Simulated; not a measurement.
# W: relaxing cell and atoms and elastic constants, part 1 of 2

Aim: for W, 2 runs in a chain (relaxing cell and atoms and elastic constants).

Method: DFT r2SCAN, scalar-relativistic, plane waves, PAW.

**Measured values to compare with.**

Α-Tungsten is a body-centred cubic metal (Im-3m) whose partly filled 5d band binds it strongly, making it stiff and slow to expand on heating.

Synchrotron diffraction with Rietveld refinement gives a = 3.16047 ± 0.00006 Å for as-printed pure tungsten and 3.16162 ± 0.00004 Å for the tungsten matrix of an as-printed alloy with 0.5 ZrC, which has the larger microstrain [1]. Both lie 0.1–0.2 % below the usual room-temperature constant, far outside the fit errors. Thermal and zero-point expansion together make the room-temperature constant roughly 0.005 Å larger than a static one, so this offset matters in a comparison.

In a 20 nm film between HfO₂ layers on sapphire, the (110) spacing was 0.2252 nm at 1520 °C and 0.2239 nm after cooling to room temperature, with almost all the stress released [6]. Before that relaxation, the same kind of film expanded by 4 × 10⁻⁶ K⁻¹ up to 200 °C, which the source finds in good agreement with bulk tungsten [6]. Substrate curvature gives a mean of 5.1 × 10⁻⁶ K⁻¹ for a nanocrystalline film on silicon, in a study that finds expansion to depend on nanostructure [7]. The two coefficients also differ in direction, out of plane for the first and in plane for the second, and in temperature range.

Surface Brillouin spectroscopy on bulk polycrystalline tungsten, analysed as isotropic, gives E = 387 ± 17 GPa, G = 152.5 ± 4.5 GPa, K = 307 ± 16 GPa and a Poisson ratio of 0.288 ± 0.001, with K bounded above by the literature value [3]. An earlier static compression to 200 GPa, quoted in [2], also gives 307 GPa, with a pressure derivative of 4.53. Because of the bound, the match in K is weak confirmation. A sputtered layer squeezed between diamond micro-anvils reached a = 2.6659 ± 0.0015 Å, from which two equations of state give 423–516 GPa [2]. That point therefore cannot test an equation of state independently.

Hard X-ray photoemission at 5.93 keV on an argon-sputtered polycrystalline foil places the core levels, each to ± 0.05 eV, at 31.3 and 33.5 eV (4f₇/₂, 4f₅/₂), 36.9 and 47.6 eV (5p₃/₂, 5p₁/₂), 75.2 eV (5s), 243.4 and 255.9 eV (4d₅/₂, 4d₃/₂), 1806.3 and 1868.4 eV (3d₅/₂, 3d₃/₂), 2277.5 and 2571.3 eV (3p₃/₂, 3p₁/₂) and 2817.3 eV (3s) [4]. Soft X-ray positions differ by up to 0.3 eV, and the 3p and 3s lines are more than 10 eV wide [4]. An earlier Au Mα measurement, quoted in [4], put 3d₅/₂ at 1807.6 eV. These energies include relaxation around the core hole; semi-local Kohn–Sham eigenvalues lie shallower.

With the metal's L₃ edge set at 10206 eV, the 2p₃/₂ → 5d resonance of a metal disc peaks at 10208 eV, and an emission feature near −35 eV relative to the Fermi energy is assigned to the 4f orbitals alongside a calculated density of states [5]. The photoemission 4f energies are the sharper reference.

Sources

[1] "Alloying Effects on the Microstructure and Properties of Laser Additively Manufactured Tungsten Materials" (2023, arXiv:2311.02034)
[2] "Rapid Growth of Nanocrystalline Diamond on Single Crystal Diamond for Studies on Materials under Extreme Conditions" (2018, doi:10.1038/s41598-018-19915-9)
[3] "Amorphous, ultra-nano- and nano-crystalline tungsten-based coatings grown by Pulsed Laser Deposition: mechanical characterization by Surface Brillouin Spectroscopy" (2017, arXiv:1710.07581)
[4] "Lifetime effects and satellites in the photoelectron spectrum of tungsten metal" (2021, arXiv:2109.04761)
[5] "Comparative study of the around-Fermi electronic structure of 5d metals and metal-oxides by means of high-resolution X-ray emission and absorption spectroscopies" (2020, doi:10.1107/S1600577520003690)
[6] "Structural degradation of tungsten sandwiched in hafnia layers determined by in-situ XRD up to 1520 °C" (2021, doi:10.1038/s41598-021-82821-0)
[7] "Coefficient of thermal expansion of nanostructured tungsten based coatings assessed by thermally induced substrate curvature method" (2017, arXiv:1710.08183)

The values used for the comparison:

A printed reference work, monograph, original work of 1987 reports, for a powder of W at 297.95 K: lattice constant a 3.16519 ± 0.000027 Å.

How close the calculation comes is told below.

## (1) Starting point

Symmetry: Im-3m, No. 229, cubic system. The conventional cell has a = 3.170 Å, b = 3.170 Å, c = 3.170 Å, α = 90.00°, β = 90.00°, γ = 90.00°. Around W (site symmetry m-3m) lie 8 W at 2.75 Å.

Coordinates:

```xyz
1
Lattice="-1.5850 1.5850 1.5850 1.5850 -1.5850 1.5850 1.5850 1.5850 -1.5850" Properties=species:S:1:pos:R:3 pbc="T T T"
W     0.0000    0.0000    0.0000
```

## (2) Relaxing cell and atoms: W, no spin

input.yaml

```yaml
crystal:
  lattice:
    - [-1.585, 1.585, 1.585]
    - [1.585, -1.585, 1.585]
    - [1.585, 1.585, -1.585]
  atoms:
    - { symbol: W, position: [0.0, 0.0, 0.0] }
scf:
  occupations: { method: gaussian, width: 0.1 }
output:
  forces: true
  stress: true
  eigenvalues: true
  write_density: true
  write_potential: true
  elf: true
  volumetric_format: npy
hamiltonian:
  xc: r2scan
kpoints:
  mp_grid: { grid: [20, 20, 20] }
relax:
  f_tol: 0.005
  max_steps: 60
  cell: { stress_tol: 0.02 }
```

Run with:

```bash
> dft run input.yaml --threads 2 --pin off --max-ram 6144MiB --backend cpu --events-out ev --progress --plain --runs-dir out
```

The program printed:

```text
Warning: RAYON_NUM_THREADS=2 ignored (pool sized by the plan → 2); use --threads N
Engine: dft, x86_64-unknown-linux-gnu
Pseudopotentials: kind: paw
Pseudopotential: W, paw, valence charge 14, recommended cutoff 500 eV (meta_gga), W.paw
Functional definition: r2SCAN
  parameter k0 = 0.174
  parameter k1 = 0.065
  parameter a1 = 4.9479
  exchange = r2scan_x(k0 = k0, k1 = k1, a1 = a1)
  correlation = r2scan_c
Crystal: 1 atoms, lattice volume = 15.928 Å³
Basis set: ecut = 500 eV, 381 PW (Γ), exchange–correlation on 96×96×96 points (64 copies of the dense FFT grid, shifted against one another)
Bands: 11, of which v1, the nominal top of the filled ones, is band 7 counted from 1 (6 counted from 0)
Symmetry: 48 space group operations
Space group: Im-3m (ITA 229), of the structure as read, at distance tolerance 2.5e-5 Å
k-points: 256 of 8000
Non-local potential: W, projectors of the file, l = 0: 3, l = 1: 2, l = 2: 2, l = 3: 1
PAW form: soft (Blöchl's): semilocal exchange-correlation on the pseudo side does not see the compensation charge
PAW frozen core: W, regenerated for the run's functional (the file was generated under x = pbe(κ = 0.804, μ = 0.2195149727645171), c = pbe(β = 0.06672455060314922))
PAW one-centre angular grid: W, 590 points (default); XC on 160 Gauss nodes
Initial density: superposition of atomic densities (neutral atoms: chi_scale 0, normalization atom), corrected by the library's trained network
Initial wavefunctions: pseudopotential atomic-orbital guess
Functional: x = r2scan, c = r2scan; τ floored in thin density (d = 2e-4 eV/Å³)
SCF iter   1: F=—  HF=-10397.286503 eV  |F-HF|=—  |Δ(HF+E_count)|=         —  Δρ=6.12e-3  dr2=1.89e-3  dr2_τ=5.17e-2  ethr=1.77e-3  ⟨swp⟩=5.0  Hψ=16569  notcnv=0
preconditioner: auto → none  [metal: Δε(μ)=0.010 eV  Ē_g=9.483 eV  σ=0.100 eV  W_gap=0.06  n_scr=0 (ndim 8)  ℏωp=22.8 eV  f_vac=0.000  D(μ)=0.35/eV (n_scr^D=0)]
SCF iter   2: F=—  HF=-10397.303004 eV  |F-HF|=—  |Δ(HF+E_count)|=   1.65e-2  Δρ=3.57e-3  dr2=4.63e-4  dr2_τ=1.20e-4  ethr=1.35e-5  ⟨swp⟩=2.2  Hψ=6391  notcnv=0  defer=1
SCF iter   3: F=—  HF=-10397.303589 eV  |F-HF|=—  |Δ(HF+E_count)|=   5.84e-4  Δρ=6.86e-4  dr2=1.85e-5  dr2_τ=1.29e-5  ethr=3.31e-6  ⟨swp⟩=2.6  Hψ=4235  notcnv=0  defer=1
SCF iter   4: F=—  HF=-10397.303605 eV  |F-HF|=—  |Δ(HF+E_count)|=   1.67e-5  Δρ=5.53e-5  dr2=1.23e-7  dr2_τ=1.52e-7  ethr=1.32e-7  ⟨swp⟩=2.6  Hψ=4492  notcnv=0  defer=1
iter 5 did not close the SCF: its close was put off for the readings that it lacked (scf_convergence_deferred on its scf_iter line)
SCF iter   5: F=-10397.303605 eV  HF=-10397.303605 eV  |F-HF|=8.01e-9  |Δ(HF+E_count)|=   2.36e-8  Δρ=9.67e-6  dr2=3.04e-9  dr2_τ=2.68e-9  ethr=8.75e-10  ⟨swp⟩=2.8  Hψ=4721  notcnv=0  defer=1
SCF iter   6: F=-10397.303605 eV  HF=-10397.303605 eV  |F-HF|=3.38e-10  |Δ(HF+E_count)|=   8.80e-9  Δρ=2.06e-6  dr2=1.83e-10  dr2_τ=7.08e-11  ethr=2.17e-11  ⟨swp⟩=5.7  Hψ=14773  notcnv=0
SCF 1 converged in 6 iterations: F = -10397.303605 eV  dr2 = 1.83e-10
relax step   1: F+E_penalty+E_count = -10397.30360534 eV  Δ(F+E_penalty+E_count) = +0.000e0 eV  max|allowed force component| = 0.000e0 eV/Å  Δτ_max = 0.0000 Å  P = -0.492 GPa  Ω = 15.928 Å³  (6 SCF iters, dr2 threshold 1.00e-7 eV, accepted)
Crystal: 1 atoms, lattice volume = 15.833 Å³
Initial density: handed on by an earlier stage of this run
Initial wavefunctions: those handed on with the density
iter 1 solved again at ethr=4.66e-8 eV; its pass at ethr=3.10e-3 eV (dr2=6.52e-6 eV) is discarded
SCF iter   1: F=—  HF=-10397.302690 eV  |F-HF|=—  |Δ(HF+E_count)|=         —  Δρ=2.09e-4  dr2=2.80e-6  dr2_τ=7.09e-4  ethr=4.66e-8  ⟨swp⟩=2.4  Hψ=19517  notcnv=0
preconditioner: auto → none  [metal: Δε(μ)=0.017 eV  Ē_g=9.550 eV  σ=0.100 eV  W_gap=0.09  n_scr=0 (ndim 8)  ℏωp=22.9 eV  f_vac=0.000  D(μ)=0.36/eV (n_scr^D=0)]
SCF iter   2: F=—  HF=-10397.303384 eV  |F-HF|=—  |Δ(HF+E_count)|=   6.94e-4  Δρ=1.50e-4  dr2=1.02e-6  dr2_τ=4.23e-7  ethr=2.00e-8  ⟨swp⟩=3.0  Hψ=5192  notcnv=0
SCF iter   3: F=—  HF=-10397.303387 eV  |F-HF|=—  |Δ(HF+E_count)|=   2.23e-6  Δρ=7.49e-5  dr2=2.47e-7  dr2_τ=8.74e-8  ethr=7.29e-9  ⟨swp⟩=2.9  Hψ=4776  notcnv=0
SCF iter   4: F=-10397.303387 eV  HF=-10397.303387 eV  |F-HF|=1.58e-9  |Δ(HF+E_count)|=   5.16e-7  Δρ=5.03e-6  dr2=1.43e-9  dr2_τ=1.03e-9  ethr=7.14e-10  ⟨swp⟩=10.3  Hψ=20147  notcnv=0
SCF 2 converged in 4 iterations: F = -10397.303387 eV  dr2 = 1.43e-9
relax step   2: F+E_penalty+E_count = -10397.30338713 eV  Δ(F+E_penalty+E_count) = +2.182e-4 eV  max|allowed force component| = 0.000e0 eV/Å  Δτ_max = 0.0000 Å  P = +1.416 GPa  Ω = 15.833 Å³  energy of the carried Pulay correction = +5.029e-5 eV  (4 SCF iters, dr2 threshold 1.00e-7 eV, rejected (line search))
Crystal: 1 atoms, lattice volume = 15.903 Å³
iter 1 solved again at ethr=2.68e-8 eV; its pass at ethr=3.10e-3 eV (dr2=3.75e-6 eV) is discarded
SCF iter   1: F=—  HF=-10397.303268 eV  |F-HF|=—  |Δ(HF+E_count)|=         —  Δρ=1.55e-4  dr2=1.55e-6  dr2_τ=3.91e-4  ethr=2.68e-8  ⟨swp⟩=2.3  Hψ=19448  notcnv=0
preconditioner: auto → none  [metal: Δε(μ)=0.018 eV  Ē_g=9.504 eV  σ=0.100 eV  W_gap=0.10  n_scr=0 (ndim 8)  ℏωp=22.8 eV  f_vac=0.000  D(μ)=0.37/eV (n_scr^D=0)]
SCF iter   2: F=—  HF=-10397.303655 eV  |F-HF|=—  |Δ(HF+E_count)|=   3.87e-4  Δρ=1.10e-4  dr2=5.47e-7  dr2_τ=2.24e-7  ethr=1.11e-8  ⟨swp⟩=3.0  Hψ=5176  notcnv=0
SCF iter   3: F=—  HF=-10397.303656 eV  |F-HF|=—  |Δ(HF+E_count)|=   1.17e-6  Δρ=5.48e-5  dr2=1.33e-7  dr2_τ=4.65e-8  ethr=3.91e-9  ⟨swp⟩=2.9  Hψ=4766  notcnv=0
SCF iter   4: F=—  HF=-10397.303656 eV  |F-HF|=—  |Δ(HF+E_count)|=   2.76e-7  Δρ=4.26e-6  dr2=1.00e-9  dr2_τ=8.31e-10  ethr=9.52e-10  ⟨swp⟩=2.0  Hψ=4578  notcnv=0
SCF iter   5: F=—  HF=-10397.303656 eV  |F-HF|=—  |Δ(HF+E_count)|=   1.30e-9  Δρ=1.26e-6  dr2=1.20e-10  dr2_τ=9.89e-12  ethr=7.17e-12  ⟨swp⟩=2.9  Hψ=4567  notcnv=0
SCF iter   6: F=—  HF=-10397.303656 eV  |F-HF|=—  |Δ(HF+E_count)|=  8.73e-11  Δρ=4.82e-7  dr2=1.54e-11  dr2_τ=4.26e-12  ethr=1.00e-12  ⟨swp⟩=2.0  Hψ=4357  notcnv=0
SCF iter   7: F=—  HF=-10397.303656 eV  |F-HF|=—  |Δ(HF+E_count)|=  2.55e-11  Δρ=1.82e-7  dr2=2.41e-12  dr2_τ=6.82e-13  ethr=1.00e-12  ⟨swp⟩=1.0  Hψ=2816  notcnv=0
SCF iter   8: F=-10397.303656 eV  HF=-10397.303656 eV  |F-HF|=1.82e-12  |Δ(HF+E_count)|=  5.46e-12  Δρ=4.16e-8  dr2=1.17e-13  dr2_τ=2.04e-14  ethr=1.00e-12  ⟨swp⟩=5.0  Hψ=9902  notcnv=0
SCF 3 converged in 8 iterations: F = -10397.303656 eV  dr2 = 1.17e-13
relax step   3: F+E_penalty+E_count = -10397.30365625 eV  Δ(F+E_penalty+E_count) = -5.091e-5 eV  max|allowed force component| = 0.000e0 eV/Å  Δτ_max = 0.0000 Å  P = -0.004 GPa  Ω = 15.903 Å³  energy of the carried Pulay correction = +1.301e-5 eV  (8 SCF iters, accepted)
Initial wavefunctions: pseudopotential atomic-orbital guess (no wavefunctions were taken with the density)
iter 1 solved again at ethr=1.33e-8 eV; its pass at ethr=3.10e-3 eV (dr2=1.87e-6 eV) is discarded
SCF iter   1: F=—  HF=-10397.303645 eV  |F-HF|=—  |Δ(HF+E_count)|=         —  Δρ=4.41e-6  dr2=3.38e-10  dr2_τ=4.48e-9  ethr=1.33e-8  ⟨swp⟩=3.3  Hψ=24119  notcnv=0
preconditioner: auto → none  [metal: Δε(μ)=0.018 eV  Ē_g=9.506 eV  σ=0.100 eV  W_gap=0.10  n_scr=0 (ndim 8)  ℏωp=22.8 eV  f_vac=0.000  D(μ)=0.37/eV (n_scr^D=0)]
SCF iter   2: F=—  HF=-10397.303645 eV  |F-HF|=—  |Δ(HF+E_count)|=   1.84e-9  Δρ=2.17e-6  dr2=7.84e-11  dr2_τ=1.14e-10  ethr=2.41e-12  ⟨swp⟩=3.0  Hψ=5280  notcnv=0
SCF iter   3: F=—  HF=-10397.303645 eV  |F-HF|=—  |Δ(HF+E_count)|=  8.91e-11  Δρ=1.00e-7  dr2=4.29e-13  dr2_τ=3.62e-12  ethr=1.00e-12  ⟨swp⟩=5.7  Hψ=13881  notcnv=0
SCF iter   4: F=-10397.303645 eV  HF=-10397.303645 eV  |F-HF|=1.82e-12  |Δ(HF+E_count)|=  3.64e-12  Δρ=2.54e-8  dr2=1.77e-14  dr2_τ=1.26e-13  ethr=1.00e-12  ⟨swp⟩=4.7  Hψ=9289  notcnv=0
SCF 4 converged in 4 iterations: F = -10397.303645 eV  dr2 = 1.77e-14
relax step   4: F+E_penalty+E_count = -10397.30364462 eV  Δ(F+E_penalty+E_count) = +1.163e-5 eV  max|allowed force component| = 0.000e0 eV/Å  Δτ_max = 0.0000 Å  P = -0.004 GPa  Ω = 15.903 Å³  stress off target by 4.43e-3 GPa  SCF on the basis re-selected at this cell (its energy is not comparable with the rows above)  (4 SCF iters)
basis re-selected at this cell: Δ(F+E_penalty+E_count) = +1.163e-5 eV, ΔP = -0.001 GPa vs the last step (what re-selecting the basis moved, of the pressure what is left beyond the Pulay correction that the steps carried, after the strain that the cell walked since its last selection, with what the two solves' SCF thresholds leave and, on support functions, any second-order correction that the steps lacked; it is no measure of the basis error at this ecutwfc). This SCF's stress stands 4.43e-3 GPa from its target on what of the cell is left free (relax.cell.stress_tol is 2.00e-2 GPa) and its largest allowed force component is 0.00e0 eV/Å (relax.f_tol is 5.00e-3 eV/Å): within both
SCF converged after 4 iterations
Free energy (F): -10397.303645 eV
Harris-Foulkes:  -10397.303645 eV  (|F-HF|=1.82e-12)
Internal energy: -10397.301786 eV  (E = F + TS)
E sigma→0 (E₀):  -10397.302715 eV
Entropy (-TS):   -0.001859 eV (-1.859 meV/atom)
Fermi energy:    22.473742 eV
--- Per-component energies (eV) ---
  E_band       = -97.118021
  E_kinetic    = 450.758317
  E_local      = -601.470003  (includes V_loc(G=0)·N_el)
  E_nonlocal   = 0.947124
  E_hartree    = 216.201653
  E_xc         = -249.149005
  E_vxc        = -260.023550  (∫ρ·V_xc dr)
  E_paw        = -8593.122120  (= ΣΔE_a)
  E_vpaw       = -133.139878  (= ΣTr[D̂ρ^β])
  E_aug_tail   = -0.000056  (compensation charges beyond the density's cutoff)
  E_vtau       = 13.406721  (kinetic-family band-sum trace: ∫τ·v_τ [+ j·A + Jᵃ·Aᵃ] dr)
  E_ewald      = -1620.879747
  E_core_change = -0.587949  (= ΣΔE_core)
  E_smearing   = -0.001859  (= −TS)
  E_closure    = 0.000000  (closes the sum)
  Σ components = -10397.303645   (vs F -10397.303645, Δ=0.00e0)
--- Forces (eV/Å), atoms counted from 1 ---
  atom   1  W     -0.00000000     0.00000000    -0.00000000
  max |Σ_I F_I| component: 5.75e-32 eV/Å
--- Stress (GPa, compression-positive) ---
       -0.004432      -0.000000      -0.000000
        0.000000      -0.004432       0.000000
       -0.000000       0.000000      -0.004432
  P = ⅓ Tr σ = -0.0044 GPa (-0.044 kbar)
--- Band table (eV; the first three rows and the last of 256) ---
  k-point 0: bands = ["-53.6559", "-16.5660", "-16.5660", "-16.5660", "12.2869", "21.0970", "21.0970", "21.0970", "24.9212", "24.9212", "37.5361"]
  k-point 1: bands = ["-53.6523", "-16.6021", "-16.5772", "-16.5662", "12.4136", "21.0193", "21.0799", "21.2185", "24.7920", "24.9210", "37.6441"]
  k-point 2: bands = ["-53.6420", "-16.7060", "-16.6095", "-16.5667", "12.7827", "20.8010", "21.0103", "21.5797", "24.4943", "24.9257", "37.9252"]
  k-point 255: bands = ["-53.4009", "-17.5151", "-17.5151", "-17.5151", "16.3920", "16.3920", "27.6834", "27.6834", "27.6834", "30.9210", "30.9210"]
--- Relaxed structure (3 steps of the walk, 2 accepted, 1 SCFs on fresh bases) ---
  F+E_penalty+E_count = -10397.30364462 eV   max|allowed force component| = 0.000e0 eV/Å   (the final SCF, on the basis selected at the relaxed cell)
  cell:  # Å, volume = 15.9031 Å³
    - [-1.584189023452308, 1.584189023452308, 1.584189023452308]
    - [1.584189023452308, -1.584189023452308, 1.584189023452308]
    - [1.584189023452308, 1.584189023452308, -1.584189023452308]
  atoms:
    - { symbol: W, position: [0.0, 0.0, 0.0] }
```

Wall time 15 s (2 threads of AMD EPYC 7R43 (Zen 3), shared host); peak memory 0.48 GiB.

Step by step:

| step | E - E(step 1) (eV/cell) | largest force component (eV/Å) | pressure (GPa) | volume (Å³) |
| --- | --- | --- | --- | --- |
| 1 | 0.0000 | 0.0000 | -0.49 | 15.93 |
| 2 | 0.0002 | 0.0000 | 1.42 | 15.83 |
| 3 | -0.0001 | 0.0000 | 0.00 | 15.90 |
| 4 | 0.0000 | 0.0000 | 0.00 | 15.90 |

Step 1 is the start. Step 4 repeats the geometry before it on a plane-wave basis chosen anew for that cell, so its energy need not be comparable with the rows above. Step 2 was tried and not accepted.

Lengths and angles in the start's conventional setting:

|  | before | after | change |
| --- | --- | --- | --- |
| a (Å) | 3.170 | 3.168 | -0.1 % |
| b (Å) | 3.170 | 3.168 | -0.1 % |
| c (Å) | 3.170 | 3.168 | -0.1 % |
| volume (Å³/atom) | 15.93 | 15.90 | -0.2 % |
| shortest distance (Å) | 2.745 | 2.744 | -0.1 % |
| space group (0.01 Å) | Im-3m | Im-3m | same |

The run keeps the 48 symmetry operations of the start, so it could not have lowered the symmetry.

Axes a, b and c in the maps are those of this run's conventional cell (a, b, c = 3.168, 3.168, 3.168 Å).

Density in a lattice plane of the grid's cell (edges 3.17 and 3.17 Å, at 0.000 of the third edge), which holds W.

Ten even steps from ' ' (0.27 e/Å³) to '@' (5.28 e/Å³):
```
%%@@@@@@##++::..                  ..::++##@@@@@@
@@@@@@%%**==..                      ..==**%%@@@@
%%%%##**==::..                      ..::==**##%%
**++==--::..                          ..::--==++
::::::....                              ....::::
..                                              
                                                
                                                
                                                
                                                
                                                
                                                
                                                
..                                              
::::::....                              ....::::
**++==--::..                          ..::--==++
%%%%##**==::..                      ..::==**##%%
@@@@@@%%**==..                      ..==**%%@@@@
%%@@@@@@##++::..                  ..::++##@@@@@@
**##@@@@##++::..                  ..::++##@@@@##
```
Columns run along the first of these edges and rows up along the second, over one cell in 24 and 20 even steps from the bottom left corner. Atoms in the plane (fractional): W at (0.00, 0.00).

ELF in the same plane.

Ten even steps from '0' (0.00) to '9' (0.70):
```
135898632235553223689853
568998532245654223589986
899987433356765333478999
998865333467776433356889
665543345667776654334556
222233456677777665433222
222234566777777766543222
233455667766666776655433
445567777666566677776554
556677777665556677777665
445567777666566677776554
233455667766666776655433
222234566777777766543222
222233456677777665433222
665543345667776654334556
998865333467776433356889
899987433356765333478999
568998532245654223589986
135898632235553223689853
013798632234543223689731
```
Columns run along the first of these edges and rows up along the second, over one cell in 24 and 20 even steps from the bottom left corner. Atoms in the plane (fractional): W at (0.00, 0.00).

Both are smooth fields of the valence electrons: close to the nuclei they are not physical.

Outside the cores ELF peaks at 0.54 between the atoms, 1.8 Å from W.

(Continued in part 2 of 2.)
